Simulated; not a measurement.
# CaF2: equation of state

The task here is to estimate one member of a computed series from the others.

Program: an electronic-structure code. Level of theory: DFT LDA, scalar-relativistic. These are calculated values, not measurements.

## The structure to begin with

The structure is cubic, space group Fm-3m (No. 225). Conventional cell: a = 5.463 Å, b = 5.463 Å, c = 5.463 Å, α = 90.00°, β = 90.00°, γ = 90.00°. Around Ca (site symmetry m-3m) lie 8 F at 2.37 Å. F (site symmetry -43m) has 4 Ca at 2.37 Å in its first shell of neighbours.

As a file:

```
CELL_PARAMETERS angstrom
0.00000 2.73125 2.73125
2.73125 0.00000 2.73125
2.73125 2.73125 0.00000
ATOMIC_POSITIONS crystal
Ca 0.00000 0.00000 0.00000
F 0.25000 0.25000 0.25000
F 0.75000 0.75000 0.75000
```

Atoms are numbered in the order of the input: Ca1, F2, F3.

Set-up of the first run:

Contents of input.yaml:

```yaml
crystal:
  lattice:
    - [0.0, 2.6754945594, 2.6754945594]
    - [2.6754945594, 0.0, 2.6754945594]
    - [2.6754945594, 2.6754945594, 0.0]
  atoms:
    - { symbol: Ca, position: [0.0, 0.0, 0.0] }
    - { symbol: F, position: [0.25, 0.25, 0.25] }
    - { symbol: F, position: [0.75, 0.75, 0.75] }
kpoints:
  mp_grid: { grid: [10, 10, 10] }
  band_path:
    path:
      - [0.0, 0.0, 0.0]
      - [0.5, 0.0, 0.5]
      - [0.625, 0.25, 0.625]
      - [0.375, 0.375, 0.75]
      - [0.0, 0.0, 0.0]
      - [0.5, 0.5, 0.5]
      - [0.5, 0.25, 0.75]
      - [0.5, 0.0, 0.5]
    npoints: 5
scf:
  occupations: { method: fermi_dirac, width: 0.03 }
hamiltonian:
  xc: lda
  pseudopotentials: { kind: all_electron, lapw: { basis_error: 0.0005 } }
output:
  forces: true
  stress: true
  eigenvalues: true
```

Run with:

```sh
$ dft run input.yaml --threads 1 --pin off --max-ram 4096MiB --backend cpu --events-out ev --progress --plain --runs-dir out
```

Among the steps run: Volume × 0.94, LAPW; Volume × 0.94, PAW; Volume × 0.94, crystal datasets; Volume × 0.98, LAPW; Volume × 0.98, PAW; Volume × 0.98, crystal datasets; Volume × 1.01, LAPW; Volume × 1.01, PAW; Volume × 1.01, crystal datasets; Volume × 1.04, LAPW; Volume × 1.04, PAW; Volume × 1.04, crystal datasets.

One of the session's tables, all rows but one given; the rest of the session is left out.

```
          method  volume (Å³/atom)  pressure (GPa)  gap on the k mesh (eV)
            LAPW            12.768           -1.37                    7.28
            LAPW            13.311           -4.96                    7.03
            LAPW            13.719           -7.15                    6.85
            LAPW            14.126           -8.97                    6.69
             PAW            12.768               ?                       ?
             PAW            13.311           -4.97                    7.04
             PAW            13.719           -7.16                    6.87
             PAW            14.126           -8.98                    6.70
crystal datasets            12.768           -1.37                    7.28
crystal datasets            13.311           -4.96                    7.03
crystal datasets            13.719           -7.15                    6.85
crystal datasets            14.126           -8.97                    6.69
```

Q: Estimate the row for PAW, 12.768 from the others.

**Answer.** pressure (GPa): -1.38; gap on the k mesh (eV): 7.29. In the column «pressure (GPa)» it lies between crystal datasets, 13.311 (-4.96) and LAPW, 12.768 (-1.37).

Limits of these values: Warnings in the runs' records: crystal datasets made.

Time and hardware: 12 timed runs behind this (inputs of 3 atoms) needed 2.2 to 14 s of wall time each (median 4.7 s), on one thread of Arm Neoverse V2. The hosts were shared, so the times are rough. The program was a development build.
